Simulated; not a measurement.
ZrTiN2: convergence with k mesh

Input of the first run (k mesh 3 × 3 × 3); the others differ in this setting and in those tied to it:

The input input.yaml:

```yaml
crystal:
  lattice:
    - [1.5739121241, 0.9086985885, 5.1181518042]
    - [-1.5739121241, 0.9086985885, 5.1181518042]
    - [0.0, -1.8173971771, 5.1181518042]
  atoms:
    - { symbol: Zr, position: [0.492882, 0.518113, 0.49987] }
    - { symbol: Ti, position: [-0.00553, 0.004875, -0.001089] }
    - { symbol: "N", position: [0.264498, 0.259695, 0.246195] }
    - { symbol: "N", position: [0.759055, 0.751901, 0.73008] }
hamiltonian:
  xc: r2scan
  pseudopotentials: { kind: paw }
kpoints:
  mp_grid: { grid: [3, 3, 3] }
scf:
  occupations: { method: gaussian, width: 0.05 }
output:
  forces: true
  stress: true
  eigenvalues: true
```

Potentials or basis: built-in PAW.

The run is started by

```console
$ dft run input.yaml --threads 2 --pin off --max-ram 5632MiB --backend cpu --events-out ev --progress --plain --runs-dir out
```

The cell isn't the ideal one: atoms moved at random, drawn with an rms of 0.05 Å.

The cell comes from a database or a generator and needn't be the stable form of this composition.

Hardware: 2 threads of Arm Neoverse V1 (shared host).

```csv
k mesh,"energy less the tightest run, at zero smearing (meV/atom)",pressure (GPa),largest force (eV/Å),SCF cycles,CPU time (s),peak memory (GiB)
3 × 3 × 3,-26.96,-4.14,0.817,10,7.5,0.41
4 × 4 × 4,12.17,-3.66,0.801,9,10,0.46
5 × 5 × 5,-3.12,-4.04,0.798,9,16,0.49
6 × 6 × 6,-6.57,-4.13,0.839,9,27,0.53
7 × 7 × 7,2.24,-3.93,0.712,9,36,0.59
9 × 9 × 9,-0.70,-4.00,0.728,9,73,0.78
11 × 11 × 11,0.32,-3.99,0.748,9,130,1.1
14 × 14 × 14,0.40,-3.98,0.719,9,260,1.7
16 × 16 × 16,0.00,-3.99,0.741,9,390,2.4
```

Against the tightest run, the energy stays within 1 meV/atom from 9 × 9 × 9 on; the pressure stays within 0.1 GPa from 7 × 7 × 7 on. Not settled before the last step: the largest force (to 0.005 eV/Å). Meshes of other sizes hit other points, so gaps and Fermi surfaces needn't settle smoothly. The tightest run that finished is the yardstick and may itself not be fully converged.

Caveat, for the tightest run too: the PAW data sets come from PBE, with cores solved anew for the run's functional, which leaves a small shift of forces and pressure.
